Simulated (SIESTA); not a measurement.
Crystal: ThTe.

```
CELL_PARAMETERS angstrom
3.83800 0.00000 0.00000
0.00000 3.83800 0.00000
0.00000 0.00000 3.83800
ATOMIC_POSITIONS crystal
Th 0.50000 0.50000 0.50000
Te 0.00000 0.00000 0.00000
```

```yaml
Program: SIESTA 5.4.2
Task: relaxation of cell and atoms
Functional: PBE
Potentials_or_basis: unnamed-code NC actinides with PseudoDojo 0.4 standard (PBE files)
Basis: DZP (energy shift 0.003 Ry; two zetas on semicore shells)
Grid_cutoff: 800 Ry
Energy_shift: 0.003 Ry
k_mesh: 7 × 7 × 7
Occupations: fermi-dirac, width 0.05 eV
Spin: no spin polarisation
```

At the start: pressure 7.3 GPa; volume 28.27 Å³/atom.

Problem. Where does the relaxation end?

Solution. Over 7 steps the energy falls by 37.7 meV/atom and the volume is 30.07 Å³/atom (+6.4 %); space group Pm-3m (No. 221, to 0.05 Å).

The path:
```tsv
step	energy change (eV)	largest force (eV/Å)	pressure (GPa)	volume (Å³)
1	0.0000	0.0000	7.25	56.53
2	-0.0149	0.0000	6.14	56.89
3	-0.0675	0.0000	1.79	58.98
4	-0.0751	0.0000	0.53	59.90
5	-0.0754	0.0000	-0.29	60.25
6	-0.0754	0.0000	0.15	60.06
7	-0.0755	0.0000	-0.06	60.15
```

Final structure:
```
CELL_PARAMETERS angstrom
3.91812 0.00000 0.00000
0.00000 3.91812 0.00000
0.00000 0.00000 3.91812
ATOMIC_POSITIONS crystal
Th 0.50000 0.50000 0.50000
Te 0.00000 0.00000 0.00000
```

Caveat: short orbitals over semicore shells can move pressures by several GPa; the basis of atomic orbitals isn't converged, which shifts pressures, moduli and gaps.

Run time: the PBE cell relaxation behind this (2 atoms in its input) needed 9.5 min of wall time on one thread of Arm Neoverse V1. Command: `siesta ThTe.fdf > ThTe.out 2>&1`. The host was shared with other jobs, which can slow a run.
